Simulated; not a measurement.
# SnS (Pnma): notebook, part 2 of 2

Earlier steps stand in the parts before.

### Step 10. Band structure, PBE

File input.yaml:

```yaml
crystal:
  lattice:
    - [11.2, 0.0, 0.0]
    - [0.0, 3.987, 0.0]
    - [0.0, 0.0, 4.334]
  atoms:
    - { symbol: Sn, position: [0.8806, 0.75, 0.8802] }
    - { symbol: Sn, position: [0.6194, 0.25, 0.3802] }
    - { symbol: Sn, position: [0.3806, 0.75, 0.6198] }
    - { symbol: Sn, position: [0.1194, 0.25, 0.1198] }
    - { symbol: S, position: [0.1492, 0.75, 0.5207] }
    - { symbol: S, position: [0.3508, 0.25, 0.0207] }
    - { symbol: S, position: [0.6492, 0.75, 0.9793] }
    - { symbol: S, position: [0.8508, 0.25, 0.4793] }
hamiltonian:
  xc: pbe
  pseudopotentials: { kind: paw, core: large }
kpoints:
  mp_grid: { grid: [3, 7, 6] }
  band_path:
    path:
      - [[0.0, 0.0, 0.0], [0.0, 0.5, 0.0], [0.0, 0.5, 0.5], [0.0, 0.0, 0.5], [0.0, 0.0, 0.0], [0.5, 0.0, 0.0], [0.5, 0.5, 0.0], [0.5, 0.5, 0.5], [0.5, 0.0, 0.5], [0.5, 0.0, 0.0]]
      - [[0.0, 0.0, 0.5], [0.5, 0.0, 0.5]]
      - [[0.5, 0.5, 0.0], [0.0, 0.5, 0.0]]
      - [[0.0, 0.5, 0.5], [0.5, 0.5, 0.5]]
    npoints: 10
scf:
  occupations: { method: fermi_dirac, width: 0.05 }
  n_extra_bands: 20
output:
  forces: true
  stress: true
  eigenvalues: true
  fatbands: false
  write_density: true
  write_potential: true
  elf: true
  volumetric_format: npy
```

Potentials or basis: built-in PAW.

Started as:

```bash
> dft run input.yaml --threads 2 --pin off --max-ram 5120MiB --backend cpu --events-out ev --progress --plain --runs-dir out
```

The program printed:

```text
Warning: of Sn the run reads no dataset of the core that `hamiltonian.pseudopotentials.core` asks for: this build lists none beside the file that it uses, or the input names that file
Warning: RAYON_NUM_THREADS=2 ignored (pool sized by the plan → 2); use --threads N
[... 68 lines left out ...]
        0.000000       2.284013       0.000000
        0.000000       0.000000       2.127029
  P = ⅓ Tr σ = 2.3009 GPa (23.009 kbar)
--- Band table (eV; the first three rows and the last of 32) ---
  k-point 0: bands = ["-13.0174", "-12.9998", "-12.9957", "-12.9879", "-12.9838", "-12.9786", "-12.9779", "-12.9727", "-12.9714", "-12.9695", "-12.9677", "-12.9560", "-12.9525", "-12.9477", "-12.9252", "-12.9252", "-12.9131", "-12.9119", "-12.9074", "-12.8952", "-5.5763", "-5.2534", "-4.3146", "-3.8190", "1.0360", "2.1194", "2.7170", "3.5928", "3.6146", "4.6456", "4.7461", "4.8262", "5.1000", "5.1396", "5.8585", "6.1476", "6.3685", "7.0887", "7.4827", "7.7454", "9.2224", "11.2093", "11.2548", "11.3244", "11.6353", "12.0099", "12.4177", "13.2188", "13.3209", "13.5593", "13.9106", "14.5375", "14.6912", "14.8237", "15.1743", "15.5381", "15.5437", "16.5736", "16.8468", "16.8528"]
  k-point 1: bands = ["-13.0152", "-12.9986", "-12.9962", "-12.9877", "-12.9855", "-12.9812", "-12.9784", "-12.9734", "-12.9681", "-12.9667", "-12.9653", "-12.9564", "-12.9514", "-12.9475", "-12.9266", "-12.9230", "-12.9141", "-12.9135", "-12.9065", "-12.8960", "-5.4471", "-5.1336", "-4.3043", "-3.8603", "0.6431", "1.8554", "2.2935", "2.9518", "3.4109", "4.8508", "4.9099", "5.2851", "5.3650", "5.7945", "5.9405", "6.4008", "6.5266", "7.1645", "7.6065", "7.7464", "9.3973", "10.3810", "11.3080", "11.3584", "11.3716", "11.4977", "12.5603", "12.6900", "12.7374", "13.4564", "13.8364", "13.9256", "14.3247", "14.9177", "15.1088", "15.4925", "15.6559", "16.4023", "16.7289", "17.2191"]
  k-point 2: bands = ["-13.0097", "-12.9985", "-12.9956", "-12.9886", "-12.9883", "-12.9861", "-12.9793", "-12.9761", "-12.9641", "-12.9601", "-12.9579", "-12.9568", "-12.9508", "-12.9470", "-12.9260", "-12.9201", "-12.9180", "-12.9156", "-12.9042", "-12.8982", "-5.0978", "-4.8081", "-4.3694", "-4.0346", "0.1627", "1.1034", "1.4996", "2.2354", "3.7002", "5.1034", "5.3473", "5.6683", "6.0491", "6.0910", "6.2068", "6.3813", "6.8606", "7.7224", "7.7451", "8.1737", "9.4691", "10.0902", "10.1470", "10.5239", "10.8290", "11.3204", "11.3207", "11.9619", "12.5553", "12.7384", "13.4723", "14.1958", "14.7646", "15.3907", "15.8085", "16.0381", "16.2327", "16.2688", "16.9295", "17.2388"]
  k-point 31: bands = ["-13.0145", "-13.0145", "-13.0092", "-13.0092", "-12.9770", "-12.9770", "-12.9712", "-12.9712", "-12.9611", "-12.9611", "-12.9566", "-12.9566", "-12.9374", "-12.9374", "-12.9305", "-12.9305", "-12.9072", "-12.9072", "-12.9007", "-12.9007", "-4.1011", "-4.1011", "-4.0276", "-4.0276", "1.2988", "1.2988", "1.6510", "1.6510", "3.3699", "3.3699", "3.7915", "3.7915", "4.3823", "4.3823", "4.8389", "4.8389", "6.3045", "6.3045", "6.8126", "6.8126", "10.7525", "10.7525", "11.2994", "11.2994", "12.6948", "12.6948", "12.8358", "12.8358", "14.5070", "14.5070", "14.6844", "14.6844", "14.9165", "14.9165", "15.8873", "15.8873", "17.7313", "17.7313", "18.4720", "18.4720"]
```

rho_z.tsv:

```text
# z_ang	rho[e/angstrom^3]
# format = dft-planar-average/11
# lattice	11.200000000	0.000000000	0.000000000
# lattice	0.000000000	3.987000000	0.000000000
# lattice	0.000000000	0.000000000	4.334000000
# sites	8
# site	50	9.862720000	2.990250000	3.814786800
# site	50	6.937280000	0.996750000	1.647786800
# site	50	4.262720000	2.990250000	2.686213200
# site	50	1.337280000	0.996750000	0.519213200
# site	16	1.671040000	2.990250000	2.256713800
# site	16	3.928960000	0.996750000	0.089713800
# site	16	7.271040000	2.990250000	4.244286200
# site	16	9.528960000	0.996750000	2.077286200
0.000000	4.085803e-1
0.144467	4.256144e-1
0.288933	4.625939e-1
0.433400	4.864260e-1
0.577867	4.693683e-1
0.722333	4.118946e-1
[... 22 lines left out ...]
4.045067	4.625939e-1
4.189533	4.256144e-1
```

It took 41 s on 2 threads of Arm Neoverse V1, shared host; peak memory 0.97 GiB.

Results:

```
Free energy             : -27708.6811 eV
Pressure                : 2.3 GPa
Largest force           : 0.129 eV/Å
Band gap on the k mesh  : 0.95 eV, indirect (least direct gap 1.02 eV)
Band gap along the path : 0.80 eV, indirect (least direct gap 0.93 eV)
```

Forces on the atoms (eV/Å):
```
Sn   0.109  0.000  0.068
Sn  -0.109  0.000  0.068
Sn   0.109  0.000 -0.068
Sn  -0.109  0.000 -0.068
S   -0.103  0.000  0.071
S    0.103  0.000  0.071
S   -0.103  0.000 -0.071
S    0.103  0.000 -0.071
```

Levels at the corners of the path, in eV from the valence-band top:
```tsv
point	band 38	band 39	band 40	band 41	band 42	band 43
Γ	-1.21	-0.82	-0.56	0.92	2.91	2.95
X	-1.04	-0.95	-0.95	1.25	1.25	1.65
S	-2.43	-1.49	-1.49	2.79	2.79	2.97
Y	-0.99	-0.11	-0.11	1.49	1.49	1.97
Γ	-1.21	-0.82	-0.56	0.92	2.91	2.95
Z	-2.15	-0.65	-0.65	2.63	2.63	2.69
U	-1.11	-1.11	-1.11	1.63	1.63	1.63
R	-1.68	-1.68	-1.68	2.62	2.62	2.62
T	-0.79	-0.07	-0.07	1.44	1.44	1.92
Z	-2.15	-0.65	-0.65	2.63	2.63	2.69
Y	-0.99	-0.11	-0.11	1.49	1.49	1.97
T	-0.79	-0.07	-0.07	1.44	1.44	1.92
U	-1.11	-1.11	-1.11	1.63	1.63	1.63
X	-1.04	-0.95	-0.95	1.25	1.25	1.65
S	-2.43	-1.49	-1.49	2.79	2.79	2.97
R	-1.68	-1.68	-1.68	2.62	2.62	2.62
```

Caveat: the k mesh misses the band edges, so the gap on the mesh is wider than the one along the path; spin-orbit coupling is left out, which moves the levels of the heavy elements.

### Step 11. Against experiment

Step 10. Against the measured gap of SnS, 1.09 eV (indirect; 300 K; “Linear dichroism of the optical properties of SnS and SnSe van der Waals crystals”, 2024, arxiv:2409.17412), the calculated 0.80 eV is off by -0.29 eV. 2 values of this kind are on record (1.09 to 1.16 eV); this one was drawn at random. Spin-orbit coupling on Sn is left out. The value is that of PBE, without temperature or zero-point motion. Semilocal functionals fall short of measured gaps as a rule.
